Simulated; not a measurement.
**CaF2 with Gd replacing Ca: a run for the field gradients**

```yaml
crystal:
  lattice:
    - [0.0, 5.462, 5.462]
    - [5.462, 0.0, 5.462]
    - [5.462, 5.462, 0.0]
  atoms:
    - { symbol: Gd, position: [0.0, 0.0, 0.0], spin: 7.0 }
    - { symbol: Ca, position: [0.0, 0.0, 0.5] }
    - { symbol: Ca, position: [0.0, 0.5, 0.0] }
    - { symbol: Ca, position: [0.0, 0.5, 0.5] }
    - { symbol: Ca, position: [0.5, 0.0, 0.0] }
    - { symbol: Ca, position: [0.5, 0.0, 0.5] }
    - { symbol: Ca, position: [0.5, 0.5, 0.0] }
    - { symbol: Ca, position: [0.5, 0.5, 0.5] }
    - { symbol: F, position: [0.125, 0.125, 0.125] }
    - { symbol: F, position: [0.125, 0.125, 0.625] }
    - { symbol: F, position: [0.125, 0.625, 0.125] }
    - { symbol: F, position: [0.125, 0.625, 0.625] }
    - { symbol: F, position: [0.625, 0.125, 0.125] }
    - { symbol: F, position: [0.625, 0.125, 0.625] }
    - { symbol: F, position: [0.625, 0.625, 0.125] }
    - { symbol: F, position: [0.625, 0.625, 0.625] }
    - { symbol: F, position: [0.375, 0.375, 0.375] }
    - { symbol: F, position: [0.375, 0.375, 0.875] }
    - { symbol: F, position: [0.375, 0.875, 0.375] }
    - { symbol: F, position: [0.375, 0.875, 0.875] }
    - { symbol: F, position: [0.875, 0.375, 0.375] }
    - { symbol: F, position: [0.875, 0.375, 0.875] }
    - { symbol: F, position: [0.875, 0.875, 0.375] }
    - { symbol: F, position: [0.875, 0.875, 0.875] }
magnetization:
  spin_polarized: true
total_charge: 1
kpoints:
  mp_grid: { grid: [3, 3, 3] }
scf:
  max_iter: 75
hamiltonian:
  xc: pbe
  pseudopotentials: { kind: paw }
output:
  forces: true
  stress: true
  populations: true
  efg:
    quadrupole_moments_barn: { Gd: 1.27, Ca: -0.0408 }
    contact_densities: true
```

```sh
dft run input.yaml --threads 1 --pin off --max-ram 3072MiB --backend cpu --events-out ev --progress --plain --runs-dir out
```

**Question.** Does this calculation finish, and if not, why?

**Answer.** The program refused the input. The input holds no occupation method. The program says:

```
Error: YAML parse error: `scf.occupations.method` is required: fixed only where the cell keeps a band gap throughout the run, explicit beside scf.occupations.values (under evaluate: without them), else a smearing such as fermi_dirac (scf.occupations.width is optional; its entry in the input reference gives the default)
```

Against a sound input the change was `scf.occupations`: {method: fermi_dirac, width: 0.01} → not typed; `scf.max_iter`: not typed → 75.

With the sound settings the run converges and gives V_zz (10²¹ V/m²) Ca2 0.78 (η 0.84), F9 1.44 (η 0.00), F12 -0.16 (η 0.00), and under 0.004 at the other sites; a site carries the number of its first atom in the input. The defect repeats with the cell of 24 atoms, so it feels its images: sites between two images don't show the values beside a lone defect, and zeros or small values of η there can come from the images' arrangement. A uniform background compensates the cell's charge. Without spin–orbit coupling the gradients at and beside Gd can be off by some per cent, at some sites by more. The neighbours have not yet relaxed around the defect (largest force 0.56 eV/Å), so a real crystal will differ.
